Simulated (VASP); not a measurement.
# MnS (Browneite) (F-43m) in VASP: density of states with PBE

Aim: the density of states of MnS (Browneite) with PBE.

All numbers are computed with VASP 6.6.1; they aren't measurements. Logs are shortened: lines on timing, memory, paths and dates and some standing lists are left out, and cuts for length are marked.

### Step 1. The crystal as given

It takes space group F-43m (No. 216, cubic). Conventional cell: a = 4.978 Å, b = 4.978 Å, c = 4.978 Å, α = 90.00°, β = 90.00°, γ = 90.00°. Mn (site symmetry -43m) is surrounded by 4 S at 2.16 Å. Around S (site symmetry -43m) lie 4 Mn at 2.16 Å.

### Step 2. Density of states, PBE

Contents of POSCAR:

```
MnS
1.0
    0.0000000000      2.4887531611      2.4887531611
    2.4887531611      0.0000000000      2.4887531611
    2.4887531611      2.4887531611      0.0000000000
Mn S
1 1
Direct
    0.0000000000      0.0000000000      0.0000000000
    0.2500000000      0.2500000000      0.2500000000
```

Contents of INCAR.step1:

```
SYSTEM = MnS
ALGO     = Normal         ! electronic algorithm
EDIFF    = 1E-6           ! SCF threshold, eV
ENCUT    = 520            ! plane-wave cutoff, eV
GGA      = PE             ! functional
ISIF     = 2              ! what is computed and relaxed
ISMEAR   = 0              ! smearing method
LASPH    = .True.         ! aspherical terms in the spheres
LCHARG   = .True.         ! write CHGCAR
LMAXMIX  = 4              ! l up to which the mixer works
LREAL    = .False.        ! projectors in reciprocal space
LWAVE    = .False.        ! write WAVECAR
NBANDS   = 16             ! bands
NELM     = 100            ! most SCF steps
PREC     = Accurate       ! precision mode
SIGMA    = 0.05           ! smearing width, eV
```

Contents of KPOINTS.step1:

```
k-points
0
Gamma
  10 10 10
  0 0 0
```

Contents of INCAR.step2:

```
SYSTEM = MnS
ALGO     = Normal         ! electronic algorithm
EDIFF    = 1E-6           ! SCF threshold, eV
ENCUT    = 520            ! plane-wave cutoff, eV
GGA      = PE             ! functional
ICHARG   = 11             ! starting density
ISIF     = 2              ! what is computed and relaxed
ISMEAR   = -5             ! smearing method
LASPH    = .True.         ! aspherical terms in the spheres
LCHARG   = .False.        ! write CHGCAR
LMAXMIX  = 4              ! l up to which the mixer works
LORBIT   = 11             ! projections on sites
LREAL    = .False.        ! projectors in reciprocal space
LWAVE    = .False.        ! write WAVECAR
NBANDS   = 16             ! bands
NEDOS    = 1001           ! points of the DOS
NELM     = 100            ! most SCF steps
PREC     = Accurate       ! precision mode
SIGMA    = 0.05           ! smearing width, eV
```

Contents of KPOINTS.step2:

```
k-points
0
Gamma
  15 15 15
  0 0 0
```

Potentials or basis: VASP PAW PBE potentials, release 64 (Mn_pv, S).

Launch:

```bash
cat potpaw_PBE.64/Mn_pv/POTCAR potpaw_PBE.64/S/POTCAR > POTCAR
cp INCAR.step1 INCAR
cp KPOINTS.step1 KPOINTS
mpirun -np 1 vasp_std > vasp.out
cp INCAR.step2 INCAR
cp KPOINTS.step2 KPOINTS
mpirun -np 1 vasp_std > vasp.out
```

OUTCAR:

```text
SYSTEM = MnS
   EDIFF = 1E-6
   ENCUT = 520
   GGA = PE
   ICHARG = 11
   ISIF = 2
   ISMEAR = -5
   LASPH = .True.
   LORBIT = 11
   LREAL = .False.
   NELM = 100
   PREC = Accurate

 ion  position               nearest neighbor table
   1  0.000  0.000  0.000-   2 2.16   2 2.16   2 2.16   2 2.16
   2  0.250  0.250  0.250-   1 2.16   1 2.16   1 2.16   1 2.16

  LATTYP: Found a face centered cubic cell.
 ALAT       =     4.9775063222

  Lattice vectors:

 A1 = (   0.0000000000,   2.4887531611,   2.4887531611)
 A2 = (   2.4887531611,   0.0000000000,   2.4887531611)
 A3 = (   2.4887531611,   2.4887531611,   0.0000000000)

Analysis of symmetry for initial positions (statically):
=====================================================================
 Subroutine PRICEL returns:
 Original cell was already a primitive cell.

 Routine SETGRP: Setting up the symmetry group for a
 face centered cubic supercell.

 Subroutine GETGRP returns: Found 24 space group operations
 (whereof 24 operations were pure point group operations)
 out of a pool of 48 trial point group operations.

The static configuration has the point symmetry T_d .

Analysis of symmetry for dynamics (positions and initial velocities):
=====================================================================
 Subroutine PRICEL returns:
 Original cell was already a primitive cell.

 Routine SETGRP: Setting up the symmetry group for a
 face centered cubic supercell.

 Subroutine GETGRP returns: Found 24 space group operations
 (whereof 24 operations were pure point group operations)
 out of a pool of 48 trial point group operations.

The dynamic configuration has the point symmetry T_d .

 Subroutine INISYM returns: Found 24 space group operations
 (whereof 24 operations are pure point group operations),
 and found     1 'primitive' translations

----------------------------------------------------------------------------------------

                                     Primitive cell

  volume of cell :      30.8301

  direct lattice vectors                    reciprocal lattice vectors
     0.000000000  2.488753161  2.488753161    -0.200903813  0.200903813  0.200903813
     2.488753161  0.000000000  2.488753161     0.200903813 -0.200903813  0.200903813
     2.488753161  2.488753161  0.000000000     0.200903813  0.200903813 -0.200903813

  length of vectors
     3.519628474  3.519628474  3.519628474     0.347975612  0.347975612  0.347975612

  position of ions in fractional coordinates (direct lattice)
     0.000000000  0.000000000  0.000000000
     0.250000000  0.250000000  0.250000000

  ion indices of the primitive-cell ions
   primitive index   ion index
                 1           1
                 2           2

----------------------------------------------------------------------------------------

 KPOINTS: k-points

Automatic generation of k-mesh.
 Grid dimensions read from file:
 generate k-points for:   15   15   15

 Generating k-lattice:

  Cartesian coordinates                     Fractional coordinates (reciprocal lattice)
    -0.013393588  0.013393588  0.013393588     0.066666667  0.000000000  0.000000000
     0.013393588 -0.013393588  0.013393588     0.000000000  0.066666667  0.000000000
     0.013393588  0.013393588 -0.013393588     0.000000000  0.000000000  0.066666667

  Length of vectors
     0.023198374  0.023198374  0.023198374

  Shift w.r.t. Gamma in fractional coordinates (k-lattice)
     0.000000000  0.000000000  0.000000000

 TETIRR: Found    484 inequivalent tetrahedra from    20250

 Subroutine IBZKPT returns following result:
 ===========================================

 Found    120 irreducible k-points:

 Following reciprocal coordinates:
            Coordinates               Weight
  0.000000  0.000000  0.000000      1.000000
  0.066667  0.000000  0.000000      8.000000
  0.133333  0.000000  0.000000      8.000000
  0.200000  0.000000  0.000000      8.000000
  0.266667  0.000000  0.000000      8.000000
  0.333333  0.000000  0.000000      8.000000
[... 16 lines left out ...]
  0.133333  0.133333  0.000000      6.000000
  0.200000  0.133333  0.000000     24.000000
 [... further k-points ...]
   k-points           NKPTS =    120   k-points in BZ     NKDIM =    120   number of bands    NBANDS=     16
   number of dos      NEDOS =   1001   number of ions     NIONS =      2
   total plane-waves  NPLWV =  21952
   dimension x,y,z NGX =    28 NGY =   28 NGZ =   28
   dimension x,y,z NGXF=    56 NGYF=   56 NGZF=   56
   ions per type =               1   1
   NGX,Y,Z   is equivalent  to a cutoff of  13.23, 13.23, 13.23 a.u.
   NGXF,Y,Z  is equivalent  to a cutoff of  26.45, 26.45, 26.45 a.u.
 SYSTEM =  MnS
   PREC   = accura    normal or accurate (medium, high low for compatibility)
   ISTART =      0    job   : 0-new  1-cont  2-samecut
   ICHARG =     11    charge: 1-file 2-atom 10-const
   ISPIN  =      1    spin polarized calculation?
   LNONCOLLINEAR =      F non collinear calculations
   LSORBIT =      F    spin-orbit coupling
   LASPH  =      T    aspherical Exc in radial PAW
   ENCUT  =  520.0 eV  38.22 Ry    6.18 a.u.   6.54  6.54  6.54*2*pi/ulx,y,z
   NELM   =    100;   NELMIN=  2; NELMDL=  0     # of ELM steps
   EDIFF  = 0.1E-05   stopping-criterion for ELM
   LREAL  =      F    real-space projection
   EDIFFG = 0.1E-04   stopping-criterion for IOM
   NSW    =      0    number of steps for IOM
   IBRION =     -1    ionic relax: 0-MD 1-quasi-New 2-CG
   NFREE  =      0    steps in history (QN), initial steepest desc. (CG)
   ISIF   =      2    stress and relaxation
   ISYM   =      2    0-nonsym 1-usesym 2-fastsym
   POTIM  = 0.5000    time-step for ionic-motion
   TEBEG  =    0.0;   TEEND  =   0.0 temperature during run
   PSTRESS=    0.0 pullay stress
   NELECT =      19.0000    total number of electrons
   NUPDOWN=      -1.0000    fix difference up-down
   EMIN   =  10.00;   EMAX   =-10.00  energy-range for DOS
   EFERMI =   0.00;   METHOD = LEGACY
   ISMEAR =    -5;   SIGMA  =   0.05  broadening in eV -4-tet -1-fermi 0-gaus
   EFERMI_NEDOS =   21; number of points for ismear=-14 and -15
   IALGO  =     38    algorithm
   IMIX   =      4    mixing-type and parameters
     AMIX     =   0.40;   BMIX     =  1.00
     AMIX_MAG =   1.60;   BMIX_MAG =  1.00
  volume/ion in A,a.u.               =      15.42       104.03
  Fermi-wavevector in a.u.,A,eV,Ry     =   1.393160  2.632690 26.407462  1.940894
  Thomas-Fermi vector in A             =   2.516833
   LORBIT       =     11    0 simple, 1 ext, 2 COOP (PROOUT), +10 PAW based schemes
   GGA     = PE    functional components
   LHFCALC =     F    Hartree Fock is set to
   AEXX    =    0.0000 exact exchange contribution
   IVDW    =     0    specifies the selected vdW correction
   LEPSILON=     F    determine dielectric tensor
   LRPA    =     F    only Hartree local field effects (RPA)
 non-spin polarized calculation
 Fermi weights with tetrahedron method with Bloechl corrections
  energy-cutoff  :      520.00
  volume of cell :       30.83
 maximum number of plane-waves:       869
 NGX is ok and might be reduce to    28

 number of electron      18.9999992 magnetization

 Free energy of the ion-electron system (eV)
  ---------------------------------------------------
  ext. energy  EPLUGINS =         0.00000000
  ---------------------------------------------------
  free energy    TOTEN  =       -13.67496577 eV

  energy without entropy =      -13.67496577  energy(sigma->0) =      -13.67496577

 E-fermi :   7.1846     XC(G=0): -11.1448

 val. band max:        7.1930955950   @ k =  -0.4667   0.4000   0.1333
 cond. band min:       7.1776215044   @ k =   0.4667   0.2000   0.0667
 fundamental gap:     -0.0154740906
 Fermi energy:         7.1846497908

 k-point     1 :       0.0000    0.0000    0.0000
  band No.  band energies     occupation
      1     -40.4685      2.00000
      2     -40.4685      2.00000
      3     -40.4685      2.00000
      4      -7.9841      2.00000
      5       2.5934      2.00000
      6       2.5934      2.00000
[... 8 lines left out ...]
     15      15.0933      0.00000
     16      15.0933      0.00000

 k-point     2 :       0.0667    0.0000    0.0000
  band No.  band energies     occupation
      1     -40.4695      2.00000
      2     -40.4686      2.00000
      3     -40.4686      2.00000
      4      -7.9386      2.00000
      5       2.5005      2.00000
      6       2.6089      2.00000
[... 8 lines left out ...]
     15      15.1949      0.00000
     16      15.1949      0.00000

 k-point     3 :       0.1333    0.0000    0.0000
  band No.  band energies     occupation
      1     -40.4724      2.00000
      2     -40.4691      2.00000
      3     -40.4691      2.00000
      4      -7.8070      2.00000
      5       2.2472      2.00000
      6       2.6514      2.00000
[... 8 lines left out ...]
     15      15.4535      0.00000
     16      15.4535      0.00000

 k-point     4 :       0.2000    0.0000    0.0000
  band No.  band energies     occupation
      1     -40.4767      2.00000
      2     -40.4697      2.00000
      3     -40.4697      2.00000
      4      -7.6040      2.00000
      5       1.8929      2.00000
      6       2.7099      2.00000
[... 8 lines left out ...]
     15      15.7397      0.00000
     16      15.7397      0.00000
[... 324 lines left out ...]
 k-point    22 :      -0.0667    0.0667    0.0000
  band No.  band energies     occupation
      1     -40.4709      2.00000
      2     -40.4693      2.00000
      3     -40.4687      2.00000
      4      -7.8644      2.00000
      5       2.3639      2.00000
      6       2.6205      2.00000
[... 8 lines left out ...]
     15      15.2790      0.00000
     16      15.4537      0.00000

 k-point    23 :       0.1333    0.1333    0.0000
  band No.  band energies     occupation
      1     -40.4724      2.00000
      2     -40.4699      2.00000
      3     -40.4699      2.00000
      4      -7.7480      2.00000
      5       2.1789      2.00000
      6       2.6600      2.00000
[... 8 lines left out ...]
     15      15.9113      0.00000
     16      15.9113      0.00000

 k-point    24 :       0.2000    0.1333    0.0000
  band No.  band energies     occupation
      1     -40.4752      2.00000
      2     -40.4707      2.00000
      3     -40.4705      2.00000
      4      -7.5974      2.00000
      5       1.9453      2.00000
      6       2.6982      2.00000
[... 8 lines left out ...]
     15      16.1109      0.00000
     16      16.2886      0.00000

 [... further k-points ...]

------------------------ aborting loop because EDIFF is reached ----------------------------------------

  FORCE on cell =-STRESS in cart. coord.  units (eV):
  Direction    XX          YY          ZZ          XY          YZ          ZX
  --------------------------------------------------------------------------------------
  -------------------------------------------------------------------------------------
  Total        0.2288486      0.2288486      0.2288486      0.0000000     -0.0000000     -0.0000000
  in kB       11.8927784     11.8927784     11.8927784      0.0000000     -0.0000000     -0.0000000
  external PRESSURE =      11.8927784 kB  Pullay stress =       0.0000000 kB

 VOLUME and BASIS-vectors are now :
 -----------------------------------------------------------------------------
  energy-cutoff  :      520.00
  volume of cell :       30.83
      direct lattice vectors                 reciprocal lattice vectors
     0.000000000  2.488753161  2.488753161    -0.200903813  0.200903813  0.200903813
     2.488753161  0.000000000  2.488753161     0.200903813 -0.200903813  0.200903813
     2.488753161  2.488753161  0.000000000     0.200903813  0.200903813 -0.200903813

 POSITION                                       TOTAL-FORCE (eV/Angst)
 -----------------------------------------------------------------------------------
      0.00000      0.00000      0.00000         0.000000      0.000000      0.000000
      1.24438      1.24438      1.24438        -0.000000     -0.000000     -0.000000
 -----------------------------------------------------------------------------------
    total drift:                                0.000001      0.000001      0.000001

  FREE ENERGIE OF THE ION-ELECTRON SYSTEM (eV)
  ---------------------------------------------------
  free  energy   TOTEN  =       -13.6749657723 eV

  energy  without entropy=      -13.6749657723  energy(sigma->0) =      -13.67496577

 total charge

# of ion       s       p       d       tot
------------------------------------------
    1        0.345   6.301   5.353  11.998
    2        1.321   2.417   0.000   3.738
--------------------------------------------------
tot          1.666   8.718   5.353  15.736
```

Run time: 50 s. Hardware: 1 thread of Intel Xeon Platinum 8259CL at 2.50GHz (Skylake/Cascade Lake), shared host; peak memory 0.19 GiB.

Results:

| Item | Value |
| --- | --- |
| Valence electrons inside the program's atomic spheres | Mn 12.00; S 3.74 |

States per cell in windows of 0.5 eV (zero at the Fermi level; states under -8 eV left out):
| from (eV) | total | Mn1_d | S2_p | Mn1_p | Mn1_s | S2_s | S2_d |
| --- | --- | --- | --- | --- | --- | --- | --- |
| -8.0 | 0.00 | 0.00 | 0.00 | 0.00 | 0.00 | 0.00 | 0.00 |
| -7.5 | 0.00 | 0.00 | 0.00 | 0.00 | 0.00 | 0.00 | 0.00 |
| -7.0 | 0.01 | 0.00 | 0.00 | 0.00 | 0.00 | 0.00 | 0.00 |
| -6.5 | 0.93 | 0.08 | 0.33 | 0.03 | 0.09 | 0.01 | 0.00 |
| -6.0 | 0.91 | 0.12 | 0.32 | 0.03 | 0.06 | 0.01 | 0.00 |
| -5.5 | 0.42 | 0.07 | 0.16 | 0.01 | 0.04 | 0.00 | 0.00 |
| -5.0 | 1.00 | 0.22 | 0.40 | 0.04 | 0.04 | 0.00 | 0.00 |
| -4.5 | 3.08 | 0.86 | 1.28 | 0.15 | 0.01 | 0.00 | 0.00 |
| -4.0 | 0.02 | 0.00 | 0.01 | 0.00 | 0.00 | 0.00 | 0.00 |
| -3.5 | 0.00 | 0.00 | 0.00 | 0.00 | 0.00 | 0.00 | 0.00 |
| -3.0 | 0.00 | 0.00 | 0.00 | 0.00 | 0.00 | 0.00 | 0.00 |
| -2.5 | 0.00 | 0.00 | 0.00 | 0.00 | 0.00 | 0.00 | 0.00 |
| -2.0 | 0.36 | 0.23 | 0.00 | 0.01 | 0.00 | 0.00 | 0.00 |
| -1.5 | 0.86 | 0.63 | 0.01 | 0.01 | 0.00 | 0.00 | 0.00 |
| -1.0 | 2.04 | 1.70 | 0.02 | 0.01 | 0.01 | 0.00 | 0.00 |
| -0.5 | 1.83 | 1.52 | 0.03 | 0.02 | 0.03 | 0.00 | 0.00 |
| 0.0 | 0.62 | 0.44 | 0.03 | 0.02 | 0.02 | 0.00 | 0.00 |
| 0.5 | 0.99 | 0.77 | 0.05 | 0.03 | 0.01 | 0.01 | 0.00 |
| 1.0 | 1.24 | 0.88 | 0.11 | 0.05 | 0.01 | 0.01 | 0.00 |
| 1.5 | 1.01 | 0.65 | 0.13 | 0.05 | 0.01 | 0.01 | 0.00 |
| 2.0 | 0.58 | 0.36 | 0.09 | 0.03 | 0.00 | 0.01 | 0.00 |
| 2.5 | 0.40 | 0.24 | 0.08 | 0.02 | 0.00 | 0.00 | 0.00 |
| 3.0 | 0.19 | 0.11 | 0.04 | 0.00 | 0.00 | 0.00 | 0.00 |
| 3.5 | 0.02 | 0.01 | 0.00 | 0.00 | 0.00 | 0.00 | 0.00 |
| 4.0 | 0.01 | 0.00 | 0.00 | 0.00 | 0.00 | 0.00 | 0.00 |
| 4.5 | 0.03 | 0.00 | 0.00 | 0.00 | 0.00 | 0.01 | 0.00 |
| 5.0 | 0.14 | 0.01 | 0.01 | 0.01 | 0.01 | 0.02 | 0.00 |
| 5.5 | 0.47 | 0.08 | 0.02 | 0.03 | 0.02 | 0.05 | 0.00 |
| 6.0 | 0.80 | 0.14 | 0.04 | 0.05 | 0.03 | 0.05 | 0.00 |
| 6.5 | 0.52 | 0.10 | 0.04 | 0.03 | 0.01 | 0.02 | 0.00 |
| 7.0 | 0.28 | 0.05 | 0.01 | 0.01 | 0.04 | 0.00 | 0.00 |
| 7.5 | 0.94 | 0.12 | 0.09 | 0.06 | 0.08 | 0.01 | 0.00 |

Caveat: the run has no spin polarisation; semilocal functionals often make such compounds metallic where correlation or magnetic order opens a gap, which also shifts bond lengths; tetrahedron occupations give inexact forces and stress in metals. Spin polarisation is off, so any magnetic state and its effect on volume and gap are missing.
